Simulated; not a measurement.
Ti₂Pd, one cell by several methods

```xyz
3
Lattice="-1.5450 1.5450 5.0270 1.5450 -1.5450 5.0270 1.5450 1.5450 -5.0270" Properties=species:S:1:pos:R:3 pbc="T T T"
Ti    0.0000    0.0000    3.4184
Ti    0.0000    0.0000    6.6356
Pd    0.0000    0.0000    0.0000
```

Atoms are numbered in the order listed.

The cell is COD entry 1522585, as deposited and not checked against the literature; nothing was relaxed.

Spin polarisation is left out, and whether a magnetic state lies lower isn't shown here.

Levels of theory: DFT, PBE, PAW with the program's default frozen-core files, scalar-relativistic; DFT, PBE, all-electron PAW with datasets made for the crystal, scalar-relativistic; DFT, PBE, all-electron LAPW, scalar-relativistic.

For PAW: a Γ-centred 16×16×16 k mesh, Fermi–Dirac smearing of 0.05 eV, cutoff 420 eV, no spin polarisation. The crystal-made all-electron datasets (AE datasets) take a cutoff of 280 eV at this cell. LAPW targets a basis error of 0.5 meV/atom. The runs share mesh, smearing and spin set-up. Plane-wave (PAW) pressures include the program's estimate of the Pulay term.

Stress and pressure are positive in compression.

Levels count from the Fermi level.

```tsv
quantity	PAW	AE datasets	LAPW
pressure (GPa)	2.59	2.57	2.56
stress xx (GPa)	3.06	3.03	3.03
stress zz (GPa)	1.66	1.63	1.63
force on Ti1, z (eV/Å)	-0.738	-0.736	-0.735
highest filled level at Γ (eV)	-1.439	-1.439	-1.439
lowest empty level at Γ (eV)	0.856	0.856	0.856
highest filled level at P (eV)	-0.693	-0.693	-0.693
lowest empty level at P (eV)	0.325	0.324	0.324
```

PAW's pressure differs from the LAPW value by +0.03 GPa. Datasets made for the crystal and LAPW share parts of one code, so their agreement isn't an independent check.

Cost: 3 timed runs behind this (inputs of 3 atoms) needed 40 s to 2.4 min of wall time each, on one thread (processor not recorded). Launch command: `dft run input.yaml --threads 1 --pin off --max-ram 3072MiB --backend cpu --events-out ev --progress --plain --runs-dir out`. The program was a development build.
